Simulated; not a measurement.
**Two inputs for NaTaO3**

Cell: a Materials Project structure (computed, not necessarily an observed phase), taken as it stands.

Space group Fd-3m:1 (No. 227); a = 10.4976 Å.

```csv
site,Wyckoff,site symmetry,x,y,z
Na,16c,.-3m,0.6250,0.3750,0.8750
Ta,16d,.-3m,0.1250,0.1250,0.6250
O,48f,2.mm,0.1949,0.5000,0.0000
```

One atom of each set is listed; the run and its k-mesh use a cell of 20 atoms with edges of 7.42, 7.42, 7.42 Å.

Reference run. Level of theory: DFT, PBE, plane waves and PAW, scalar-relativistic, 420 eV cutoff, Γ-centred 4×4×4 k-points, Fermi–Dirac smearing 0.02 eV.

(1) The input is changed as follows: `crystal.symmetry`: not typed → {detect: false}; `basis.ecutwfc`: not typed → 18.4 Ry. What happens to V_zz (10²¹ V/m²) and η?

Answers

(1) 

```csv
site,V_zz reference,η reference,V_zz changed,η changed
Na,2.29,0.00,2.30,0.00
Ta,10.91,0.00,11.04,0.00
O,-1.24,0.11,-1.02,0.08
```

The largest change of V_zz is on O, from -1.24 to -1.02. In per cent, |V_zz| changes by 0 on Na, +1 on Ta, -18 on O (all sites that start above 0.5). SCF iterations: 7 and 9. New warnings: cutoff below recommended. In the changed run the cutoff of 250 eV lies below the one recommended for these PAW files, so its values aren't converged ones.

On the reference run: Without spin–orbit coupling the gradients at and beside Ta can be off by some per cent, at some sites by more. With these PAW files V_zz is typically within 2 to 3 % of all-electron values, but misses above 10 % occur on Ta.

Time and hardware: of two timed runs behind this (inputs of 20 atoms), the shorter needed 21 s of wall time and the longer 64 s, on one thread of Arm Neoverse V2. Launch command: `dft run input.yaml --threads 1 --pin off --max-ram 2560MiB --backend cpu --events-out ev --progress --plain --runs-dir out`. The hosts were shared, so the times are rough. The program was a development build.
